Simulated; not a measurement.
A plane-wave DFT run (scalar-relativistic PAW potentials unless the input names others): input and command.

```yaml
crystal:
  lattice:
    - [3.0671318192, 0.0, 0.0]
    - [-1.5335659096, 2.6562140722, 0.0]
    - [0.0, 0.0, 16.5295855575]
  atoms:
    - { symbol: W, position: [0.3333333333, 0.6666666667, 0.0] }
    - { symbol: S, position: [0.6666666667, 0.3333333333, 0.9075761491] }
    - { symbol: S, position: [0.6666666667, 0.3333333333, 0.0924238509] }
basis:
  ecutwfc: 420
  ecutrho_ratio: 2
kpoints:
  mp_grid: { grid: [12, 12, 2] }
hamiltonian:
  xc: pbesol
scf:
  occupations: { method: gaussian, width: 0.05 }
  max_iter: 50
output:
  forces: true
  eigenvalues: true
  stress: true
```

```bash
dft run input.yaml --threads 2 --pin off --max-ram 5120MiB --backend cpu --events-out ev --progress --plain --runs-dir out
```

Abridged log:
```
Warning: basis.ecutrho_ratio = 2 (ecutrho = 840 eV) is below the records' recommended 1680 eV
settings of this run that can trade accuracy for cost: basis.ecutrho_ratio < 4. Do not mix this run's numbers with those of runs without the same settings; the input reference describes each key
Pseudopotentials: kind: paw
Pseudopotential: W, paw, valence charge 14, recommended cutoff 420 eV (normal)
Pseudopotential: S, paw, valence charge 6, recommended cutoff 420 eV (normal)
Functional definition: PBEsol
Crystal: 3 atoms, lattice volume = 134.666 Å³
Basis set: ecut = 420 eV, 2635 PW (Γ), exchange–correlation on 36×36×192 points (8 copies of the dense FFT grid, shifted against one another)
Bands: 17, of which v1, the nominal top of the filled ones, is band 13 counted from 1 (12 counted from 0)
Symmetry: 12 space group operations
Space group: P-6m2 (ITA 187), of the structure as read, at distance tolerance 5.1e-5 Å
k-points: 38 of 288 (time reversal used)
Initial density: superposition of atomic densities (neutral atoms: chi_scale 0, normalization atom), corrected by the library's trained network
Initial wavefunctions: pseudopotential atomic-orbital guess
Functional: x = pbesol(κ = 0.804, μ = 0.12345679), c = pbesol(β = 0.046)
SCF iter   1: F=—  HF=-12028.905126 eV  |F-HF|=—  |Δ(HF+E_count)|=         —  Δρ=6.73e-3  dr2=1.53e-1  ethr=1.77e-3  ⟨swp⟩=9.9  Hψ=5039  notcnv=0
SCF iter   2: F=—  HF=-12028.960002 eV  |F-HF|=—  |Δ(HF+E_count)|=   5.49e-2  Δρ=9.40e-3  dr2=4.55e-1  ethr=5.88e-4  ⟨swp⟩=4.2  Hψ=1847  notcnv=0  recentre
SCF iter   3: F=—  HF=-12028.883455 eV  |F-HF|=—  |Δ(HF+E_count)|=   7.65e-2  Δρ=2.21e-3  dr2=4.92e-3  ethr=5.88e-4  ⟨swp⟩=3.1  Hψ=1239  notcnv=0
SCF iter   4: F=—  HF=-12028.885977 eV  |F-HF|=—  |Δ(HF+E_count)|=   2.52e-3  Δρ=4.87e-4  dr2=1.34e-4  ethr=1.89e-5  ⟨swp⟩=2.1  Hψ=1331  notcnv=0
SCF iter   5: F=—  HF=-12028.886202 eV  |F-HF|=—  |Δ(HF+E_count)|=   2.25e-4  Δρ=1.32e-4  dr2=9.97e-6  ethr=5.15e-7  ⟨swp⟩=3.2  Hψ=1378  notcnv=0
SCF iter   6: F=—  HF=-12028.886211 eV  |F-HF|=—  |Δ(HF+E_count)|=   9.26e-6  Δρ=2.50e-5  dr2=1.34e-6  ethr=3.83e-8  ⟨swp⟩=2.3  Hψ=1159  notcnv=0
SCF iter   7: F=-12028.886211 eV  HF=-12028.886211 eV  |F-HF|=1.19e-8  |Δ(HF+E_count)|=   2.93e-7  Δρ=3.85e-6  dr2=1.12e-8  ethr=3.85e-10  ⟨swp⟩=6.8  Hψ=4238  notcnv=0
SCF 1 converged in 7 iterations: F = -12028.886211 eV  dr2 = 1.12e-8
SCF converged after 7 iterations
Free energy (F): -12028.886211 eV
Harris-Foulkes:  -12028.886211 eV  (|F-HF|=1.19e-8)
Internal energy: -12028.886211 eV  (E = F + TS)
E sigma→0 (E₀):  -12028.886211 eV
Fermi energy:    1.889669 eV
--- Forces (eV/Å), atoms counted from 1 ---
  atom   1  W      0.00000000     0.00000000     0.00000000
  atom   2  S      0.00000000     0.00000000    -1.56560756
  atom   3  S      0.00000000     0.00000000     1.56560756
--- Stress (GPa, compression-positive) ---
        5.389732       0.000000       0.000000
        0.000000       5.389732       0.000000
        0.000000       0.000000       5.709096
  P = ⅓ Tr σ = 5.4962 GPa (54.962 kbar)
settings of this run that can trade accuracy for cost: basis.ecutrho_ratio < 4. Do not mix this run's numbers with those of runs without the same settings; the input reference describes each key
```

One setting here is unusual or wrong in general: a density cutoff too low for products of the waves, which reach up to 4 times the waves' cutoff (basis.ecutrho_ratio: not typed → 2). For this cell it did little harm to the result: the run converged in 7 SCF iterations (reference: 7) with an energy at zero smearing 0.46 meV/atom below the reference's, pressure 5.50 GPa, largest force 1.566 eV/Å, gap on the mesh 2.13 eV. A reference run from the same start on usual settings converged with pressure 5.48 GPa, largest force 1.566 eV/Å, gap on the mesh 2.13 eV.

The run took 5.1 s on 2 threads of Arm Neoverse V1 (shared host), peak memory 0.34 GiB.